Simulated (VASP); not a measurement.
The system is TlI.

```
Tl I
1.0
     4.18642    0.00000    0.00000
     0.00000    4.18642    0.00000
     0.00000    0.00000    4.18642
Tl I
1 1
Direct
  0.00000 0.00000 0.00000
  0.50000 0.50000 0.50000
```

Base run:

* Program: VASP 6.6.1
* Functional: PBEsol
* Potentials or basis: VASP PAW PBE potentials, release 64 (Tl_d, I)
* Cutoff: 520 eV
* k mesh: 4 × 4 × 4
* Occupations: gaussian, width 0.01 eV
* Spin: no spin polarisation

Its results: band gap on the k mesh 1.55 eV, indirect (least direct gap 1.84 eV); pressure -0.6 GPa.

Problem. The run is repeated on the same cell with these changes: functional from PBEsol to HSE06. What comes out?

Solution. Band gap on the k mesh 2.22 eV, indirect (least direct gap 2.57 eV); pressure 1.2 GPa.

HSE06 gives the wider gap, since exact exchange removes part of the self-interaction.

Caveats: the PAW data sets were made with another functional, which shifts forces and pressure a little; spin-orbit coupling is left out, which as a rule narrows the gap of such compounds by several tenths of an eV.

A k mesh can miss the band edges.

Wall times with 2 atoms in the input: PBEsol single point, 26 s; HSE06 single point, 25 min. They ran on one MPI rank of AMD EPYC 7R43 (Zen 3). Launch command: `mpirun -np 1 vasp_std > vasp.out`. The times give a sense of scale, and aren't a controlled comparison. The hosts were shared, so the times are rough.
